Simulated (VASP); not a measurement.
# MoSe₂: relaxation of the cell, by functional

MoSe₂, P6_3/mmc (no. 194), 6 atoms in the cell.

| Functional | Volume (A^3) | Pressure left (GPa) | Ionic steps | SCF steps in all |
|---|---|---|---|---|
| Slater-PZ | 116.925 | 0.00 | 18 | 151 |
| PBEfe | 129.735 | -0.02 | 14 | 132 |

Limits: row 1: the layers (or molecules) are held by dispersion, which Slater-PZ lacks or has only in part, so their distance isn't the crystal's; row 2: the layers (or molecules) are held by dispersion, which PBEfe lacks or has only in part, so their distance isn't the crystal's.

## Input of the first row

INCAR:
```
ALGO = Normal
EDIFF = 1E-7
EDIFFG = -0.01
ENCUT = 600
GGA = LIBXC
GGA_COMPAT = False
IBRION = 2
ISIF = 3
ISMEAR = 0
LASPH = True
LCHARG = False
LIBXC1 = LDA_X
LIBXC2 = LDA_C_PZ
LREAL = False
LWAVE = False
NELM = 100
NSW = 40
PREC = Accurate
SIGMA = 0.02
```

KPOINTS:
```
k-points
0
Gamma
  8 8 2
```

POSCAR:
```
MoSe2
1.0
    3.2880000000      0.0000000000      0.0000000000
   -1.6440000000      2.8474915276      0.0000000000
    0.0000000000      0.0000000000     12.9000000000
Mo Se
2 4
Direct
    0.6666666667      0.3333333333      0.7500000000
    0.3333333333      0.6666666667      0.2500000000
    0.6666666667      0.3333333333      0.3750000000
    0.3333333333      0.6666666667      0.8750000000
    0.6666666667      0.3333333333      0.1250000000
    0.3333333333      0.6666666667      0.6250000000
```

Commands:
```
cat potpaw_PBE.64/Mo_sv/POTCAR potpaw_PBE.64/Se/POTCAR > POTCAR
mpirun -np 1 vasp_std > vasp.out
```

Changes of the last row against the first:
```
- LIBXC1 = LDA_X
- LIBXC2 = LDA_C_PZ
+ LIBXC1 = GGA_X_PBEFE
+ LIBXC2 = GGA_C_PBEFE
```

VASP 6.6.1 took 526 s on 1 core (Intel Xeon 6975P-C (Granite Rapids)), a shared host.
